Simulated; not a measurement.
# MoCl₆ in 6 trial structures

MoCl₆ was placed in 6 structures, taken from a database of computed structures, borrowed from other compounds or built from prototypes, and relaxed with PBEsol and then r2SCAN+rVV10, symmetry kept. Energies are static, from a final single point; gaps are the least over its mesh and special points. Computed values for non-magnetic cells; some structures come from databases, others from prototypes and may be hypothetical.

```tsv
start	ends in	volume (Å³/atom)	energy, r2SCAN+rVV10 (meV/atom)	gap, r2SCAN+rVV10 (eV)	shaken (PBEsol)
database cell P-31m (7 atoms)	P-31m	24.53	0	1.09	returns (14 atoms)
SF6 type (No. 229)	Im-3m	34.19	81	1.49	falls 28 meV
LiC6 type (No. 191)	P6/mmm	25.61	1454	metal	falls 1145 meV
ReF6 type (No. 139)	Im-3m	34.16	81	1.49	falls 21 meV
CaB6 type (No. 221)	Pm-3m	43.64	2460	metal	not tested
KB6 type (No. 221)	Pm-3m	43.64	2460	metal	not tested
```
Energies count from the lowest cell; the last column tells what a randomly displaced small cell does when relaxed without symmetry, which tests only the distortions that fit it.

Of the symmetric cells the lowest is the one started from database cell P-31m (7 atoms), which ends in P-31m (No. 162), 81 meV an atom below the next (ReF6 type (No. 139)). With PBEsol some shaken cells land within 15 meV an atom of the lowest symmetric one. Other structures, not tried here, could lie lower.

The start from SF6 type (No. 229) relaxes into the same structure as ReF6 type (No. 139). The start from CaB6 type (No. 221) relaxes into the same structure as KB6 type (No. 221). The falls are PBEsol's, in meV an atom on the shaken cell's own mesh; a cell that falls isn't a minimum, and its place in the table may change once it distorts.

The cells in order of energy (the first three):
- database cell P-31m (7 atoms): P-31m, 24.53 Å³ an atom. Mo is surrounded by 6 Cl at 2.30 Å; Cl is surrounded by 1 Mo at 2.30 Å.
- ReF6 type (No. 139): Im-3m, 34.16 Å³ an atom. Mo is surrounded by 6 Cl at 2.29 Å; Cl is surrounded by 1 Mo at 2.29 Å.
- LiC6 type (No. 191): P6/mmm, 25.61 Å³ an atom. Mo has 12 Cl at 2.92 Å and 2 Mo at 3.05 Å; Cl has 2 Cl at 2.49 Å and 2 Mo at 2.92 Å.

The lowest symmetric cell:
```yaml
crystal:
  lattice:
    - [5.99986, 0.00000, 0.00000]
    - [-2.99993, 5.19603, 0.00000]
    - [0.00000, 0.00000, 5.50774]
  atoms:
    - { symbol: Mo, position: [0.00000, 0.00000, 0.50000] }
    - { symbol: Cl, position: [0.31233, 0.31233, 0.25920] }
    - { symbol: Cl, position: [0.00000, 0.68767, 0.25920] }
    - { symbol: Cl, position: [0.68767, 0.00000, 0.25920] }
    - { symbol: Cl, position: [0.00000, 0.31233, 0.74080] }
    - { symbol: Cl, position: [0.31233, 0.00000, 0.74080] }
    - { symbol: Cl, position: [0.68767, 0.68767, 0.74080] }
```

Spin-orbit coupling is left out.

Wall-clock times: r2SCAN+rVV10 single point (6 runs, 7 atoms), 14 to 26 s each on 2 threads; PBEsol relaxation (10 runs, 7 to 14 atoms), 12 s to 16 min each on 2 threads, plus one NVIDIA H100 GPU for 4 of the runs; r2SCAN+rVV10 relaxation (6 runs, 7 atoms), 46 to 89 s each on 2 threads. They ran on 2 threads of AMD EPYC 7R13 (Zen 3), plus one NVIDIA H100 GPU for 4 of the runs. The times give a sense of scale, and aren't a controlled comparison. The hosts were shared, and the program was a development build.
